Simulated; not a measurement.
Predict the output of the script below (unnamed code through its Python package).

Script `restart_lupd3.py`:
```python
"""Start a denser mesh for LuPd3 from a saved density."""

from dataclasses import dataclass
import warnings

import dft as az
import numpy as np


@dataclass(frozen=True)
class Settings:
    smearing: str = "fermi_dirac"
    smearing_width: float = 0.1


settings = Settings()


def main() -> None:
    warnings.simplefilter("ignore", az.DeckWarning)

    vectors = np.array([
        [4.029, 0.0, 0.0],
        [0.0, 4.029, 0.0],
        [0.0, 0.0, 4.029],
    ])
    xtal = (
        az.Lattice.of(vectors)
        .atom("Lu", (0.0, 0.0, 0.0))
        .atom("Pd", (0.0, 0.5, 0.5))
        .atom("Pd", (0.5, 0.0, 0.5))
        .atom("Pd", (0.5, 0.5, 0.0))
    )

    job = (
        xtal.calculation()
        .occupations(settings.smearing, width=settings.smearing_width)  # fractional filling near the Fermi level
        .functional(az.Functional.PBESOL)
    )
    coarse = job.kpoints(*(3, 3, 3)).checkpoint(write="state").run(threads=1, pin="off").report
    warm = job.kpoints(*(6, 6, 6)).checkpoint(read="state").run(threads=1, pin="off").report
    cold = job.kpoints(*(6, 6, 6)).run(threads=1, pin="off").report
    for label, report in (("coarse", coarse), ("fine, from the saved density", warm), ("fine, fresh start", cold)):
        print(f"{label:30s} F = {report['free_energy_ev']:.5f} eV  iterations {report['n_iterations']}")


if __name__ == "__main__":
    main()
```

`python restart_lupd3.py` gives:
```text
coarse                         F = -35334.94520 eV  iterations 8
fine, from the saved density   F = -35335.00055 eV  iterations 8
fine, fresh start              F = -35335.00055 eV  iterations 8
```

What to keep in mind:
- Absolute energies stand on the zero of these potentials, so only differences at equal settings mean something. A total without «per atom» is that of the cell as typed.
- The run is spin-unpolarised.
- For a metal this k-point mesh is coarse: on a finer one energies can move by several to tens of meV an atom and pressures by half a GPa or more, differences at one mesh by less.
- The starting cell is as deposited in a crystallographic database; the results hold for this polymorph, which needn't be the stable one.
- Timing: 8.4 s on 1 thread of Arm Neoverse V2, with other jobs on the host, peak memory 0.42 GiB.

(Lines on the test bed's own set-up are left out of the output.)
